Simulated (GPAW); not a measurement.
Crystal: SrFeO3.

```
CELL_PARAMETERS angstrom
3.82881 0.00000 0.00000
0.00000 3.82881 0.00000
0.00000 0.00000 3.82881
ATOMIC_POSITIONS crystal
Sr 0.00000 0.00000 0.00000
Fe 0.50000 0.50000 0.50000
O 0.50000 0.50000 0.00000
O 0.50000 0.00000 0.50000
O 0.00000 0.50000 0.50000
```

The cell is a database's computed one.

Base run:

```yaml
Program: GPAW 26.7.0
Functional: PBEsol
Potentials_or_basis: PAW data sets generated in the run's folder for this functional
Cutoff: 800 eV
Basis: pw
k_mesh: 5 × 5 × 5
Occupations: fermi-dirac, width 0.05 eV
Spin: collinear spin, ferromagnetic start
Starting_moments: "[0.0, 3.0, 0.0, 0.0, 0.0] μB"
Hubbard_terms: Fe d U = 3 eV
```

Its results: band gap on the k mesh none (metal or under the smearing width); pressure 2.5 GPa; net moment 4.00 μB per cell; site moments Sr +0.01; Fe +3.60; O +0.07 μB.

**Question.** After a change of settings the same cell gave: band gap on the k mesh none (metal or under the smearing width); pressure -4.7 GPa; net moment 3.10 μB per cell; site moments Sr +0.01; Fe +2.60; O +0.09 μB. Which change was it?
A. k mesh from 5 × 5 × 5 to 7 × 7 × 7; hubbard terms from Fe d U = 3 eV to none
B. hubbard terms from Fe d U = 3 eV to Fe d U = 5 eV
C. hubbard terms from Fe d U = 3 eV to none

**Answer.** C.

Caveats: a cell with one magnetic atom can't hold antiferromagnetic order, which such compounds often take; semilocal functionals often make such compounds metallic where correlation or magnetic order opens a gap, which also shifts bond lengths (some runs).

Not every run made on this cell is shown here.

Timing: 10 timed runs behind this (inputs of 5 atoms) took 38 s to 8.5 min of wall time each (median 40 s), on one thread of Arm Neoverse V2. Of these: PBEsol+U single point (6 runs), 38 to 42 s each; PBEsol single point (2 runs), 39 to 68 s each; LDA band structure, 2.4 min. Each time covers all that its run computed. The hosts were shared, so the times are rough.
